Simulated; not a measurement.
Method: DFT, PBE, PAW with the program's default frozen-core files, scalar-relativistic.

Fixed geometries (conventional cell, sites, source; prototypes and MP cells may be hypothetical) and settings:

PbI2: P6_3mc, a = 4.56 Å, b = 4.56 Å, c = 13.96 Å, α = 90.00°, β = 90.00°, γ = 120.00°; Pb 2b (0.333 0.667 0.000), I 2b (0.333 0.667 0.367), I 2a (0.000 0.000 0.633); COD 9009140, reported; 6×6×2 k mesh, smearing 0.02 eV, no spin
CdI2: P6_3mc, a = 4.24 Å, b = 4.24 Å, c = 13.67 Å, α = 90.00°, β = 90.00°, γ = 120.00°; Cd 2b (0.333 0.667 0.000), I 2b (0.333 0.667 0.375), I 2a (0.000 0.000 0.625); COD 9009138, reported, may be off; 6×6×2 k mesh, smearing 0.01 eV, no spin

Semilocal functionals give too small gaps and can close them; gaps under 0.4 eV may also close off the mesh.

No spin–orbit coupling, which matters for the heavy atoms here.

The table gives the Bader charge on I.

```tsv
compound	charge	gap
PbI2 (P6_3mc, site b)	-0.46 e	2.21 eV
CdI2 (P6_3mc, site b)	-0.39 e	2.23 eV
CdI2 (P6_3mc, site a)	-0.39 e	2.23 eV
PbI2 (P6_3mc, site a)	-0.46 e	2.21 eV
```

Time and hardware: of two timed runs behind this (inputs of 6 atoms), the shorter took 38 s of wall time and the longer 44 s, on 2 threads (processor not recorded). The program was a development build.
